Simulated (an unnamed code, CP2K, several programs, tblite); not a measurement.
Energy against volume for Na2S (started from an entry of an open crystallographic database), at fixed shape and fractional coordinates, computed by several methods (PBE and r2SCAN, where shown, with plane waves in the unnamed code); the cell shown is that of r2SCAN. The symmetry is Fm-3m (No. 225, cubic); a = 6.511 Å in the conventional setting, 23.00 Å³ an atom. Na is surrounded by 4 S at 2.82 Å; S is surrounded by 8 Na at 2.82 Å. No spin polarisation and no zero-point or thermal motion. Energies count from each curve's lowest point; fits are third-order Birch-Murnaghan.

```
Na S
1.0
     0.00000    3.25543    3.25543
     3.25543    0.00000    3.25543
     3.25543    3.25543    0.00000
Na S
2 1
Direct
  0.25000 0.25000 0.25000
  0.75000 0.75000 0.75000
  0.00000 0.00000 0.00000
```

Problem. r2SCAN, on the shape of its own relaxed cell, gives
```csv
V (Å³/atom),E (meV/atom)
21.620,8.92
22.310,2.12
23.000,0.00
23.690,1.85
24.380,7.11
```
What equilibrium volume and bulk modulus follow?

Solution. V₀ = 23.01 Å³ an atom and B₀ = 31 GPa.

light PBE (260 eV and a coarse mesh), on the shape of the cell shown:
```tsv
V (Å³/atom)	E (meV/atom)
21.160	23.18
22.080	4.70
23.000	1.75
23.920	0.00
24.840	13.14
25.760	15.79
```
The points scatter about the fit by more than 0.3 meV an atom, since at so low a cutoff the number of plane waves jumps with the volume, so no fit is quoted.

Problem. GFN1-xTB (tblite), on the shape of the cell shown, as a cluster of 96 atoms at the zone centre, gives
```
V (Å³/atom)  E (meV/atom)
     20.240         36.64
     21.620         11.00
     23.000          0.00
     24.380          1.34
     25.760         12.19
```
This method gives a far smaller gap than DFT in a full basis, or none.
What equilibrium volume and bulk modulus follow?

Solution. V₀ = 23.53 Å³ an atom and B₀ = 22 GPa.

PBE/SZV (CP2K), on the shape of the cell shown:

| V (Å³/atom) | E (meV/atom) |
| --- | --- |
| 20.240 | 24.84 |
| 21.620 | 0.00 |
| 23.000 | 3.71 |
| 24.380 | 13.09 |
| 25.760 | 31.07 |

The points scatter about the fit by more than 0.3 meV an atom, so no fit is quoted.

PBE/DZVP (CP2K), on the shape of the cell shown:

| V (Å³/atom) | E (meV/atom) |
| --- | --- |
| 20.240 | 55.35 |
| 21.620 | 13.11 |
| 23.000 | 1.36 |
| 24.380 | 0.00 |
| 25.760 | 11.59 |

The points scatter about the fit by more than 0.3 meV an atom, so no fit is quoted.

Wall times: PBE single point in the unnamed code (6 runs, 3 atoms), 0.32 to 0.42 s each on 2 threads; r2SCAN single point in the unnamed code (5 runs, 3 atoms), 1.9 to 2.1 s each on 2 threads. They ran on Arm Neoverse V1. The hosts were shared, so the times are rough. The unnamed code was a development build.
